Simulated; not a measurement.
Runs of the program on Cu. Symmetry: Fm-3m, No. 225, cubic system. The conventional cell has a = 3.615 Å, b = 3.615 Å, c = 3.615 Å, α = 90.00°, β = 90.00°, γ = 90.00°. Around Cu (site symmetry m-3m) lie 12 Cu at 2.56 Å.

```tsv
task	level	potentials or basis	cell	cutoff (eV)	points for each segment of the path	pressure (GPa)	V0 of scaled cells (Å³/atom)	relaxed volume (Å³/atom)	B0 (GPa)
equation of state	PBEsol	built-in PAW	as given	420	-	-	(a)	-	169
equation of state	BLYP+D4	built-in PAW	as given	420	-	-	(c)	-	161
relaxation of cell and atoms	exchange-only PBE	built-in PAW	relaxed	420	-	0.0	-	14.20	-
equation of state	r2SCAN+rVV10	built-in PAW	as given	500	-	-	11.28	-	172
relaxation of cell and atoms	rPW86-PBE+rVV10	built-in PAW	relaxed	420	-	0.0	-	(b)	-
equation of state	RPBE	built-in PAW	as given	420	-	-	12.38	-	125
band structure	LDA	JTH PAW LDA	as given	1350	14	-12.4	-	-	-
```

Alike in all rows: no spin polarisation; k mesh 13 × 13 × 13; smearing fermi-dirac 0.05 eV.

Fill in the values left out.

(a) 11.31; (b) 12.12; (c) 11.43.

Caveats: the potentials were made for another functional, which shifts forces and pressure (some runs); the plane-wave basis is chosen anew once the cell has moved, so the energies of steps on either side of that aren't comparable (some runs); the PAW data sets come from PBE, with cores solved anew for the run's functional, which leaves a small shift of forces and pressure (some runs); the volume moved by over 15 % (some runs); the volume moved by +20 % from the deposited cell, more than functionals usually miss (some runs); the PAW data sets were made with another functional, which shifts forces and pressure a little (some runs).

Runs at the PBE level aren't shown here.

Cost: 7 timed runs behind this took 3.8 to 14 s of wall time each (median 5.9 s), on 2 threads of Arm Neoverse V1. For example: LDA band structure, 3.8 s; RPBE equation of state, 5.9 s; PBEsol equation of state, 6 s; BLYP+D4 equation of state, 6.7 s. This isn't a like-for-like benchmark. The hosts were shared with other jobs. The program was a development build.
